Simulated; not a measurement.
VInO4, a database entry at a rescaled volume

```yaml
crystal:
  lattice:
    - [2.87962, 4.26674, 0.00000]
    - [2.87962, -4.26674, 0.00000]
    - [0.00000, 0.00000, -6.58542]
  atoms:
    - { symbol: O, position: [0.25030, 0.74970, 0.95660] }
    - { symbol: O, position: [0.74970, 0.25030, 0.45660] }
    - { symbol: O, position: [0.74970, 0.25030, 0.04340] }
    - { symbol: O, position: [0.25030, 0.74970, 0.54340] }
    - { symbol: V, position: [0.36258, 0.63742, 0.75000] }
    - { symbol: V, position: [0.63742, 0.36258, 0.25000] }
    - { symbol: O, position: [0.73800, 0.78060, 0.75000] }
    - { symbol: O, position: [0.26200, 0.21940, 0.25000] }
    - { symbol: O, position: [0.78060, 0.73800, 0.25000] }
    - { symbol: O, position: [0.21940, 0.26200, 0.75000] }
    - { symbol: In, position: [0.00000, 0.00000, 0.00000] }
    - { symbol: In, position: [0.00000, 0.00000, 0.50000] }
```

Single point with PBE, no spin polarisation. Cutoff 420 eV, PAW datasets, 6×6×4 Γ-centred k mesh, gaussian filling (width 0.0272 eV).

**Stress.** The pressure is 4.1 GPa (compression positive), so with the atoms held at these fractions the cell would first expand. The principal stresses 3.1, 3.9, 5.3 GPa differ, so its shape would change too.
**Charges.** Bader charges in e: V +2.18, In +1.96, O -1.12 to -0.95. In the mean V gives up most and O takes most.
**Electronic structure.** The gap is 3.13 eV, direct at the points sampled.
**Formation energy.** -2.04 eV an atom against the elements' usual phases (free molecules for gases, crystals otherwise, with no correction for O₂ or N₂), so it is bound against them; other compounds may still compete. Relaxing would lower it.

Origin: a database entry at a rescaled volume. Caveats: no spin polarisation, so a magnetic state may lie lower.

Run time: the run behind this (12 atoms in its input) took 2.7 min on one thread (processor not recorded). The program was a development build.
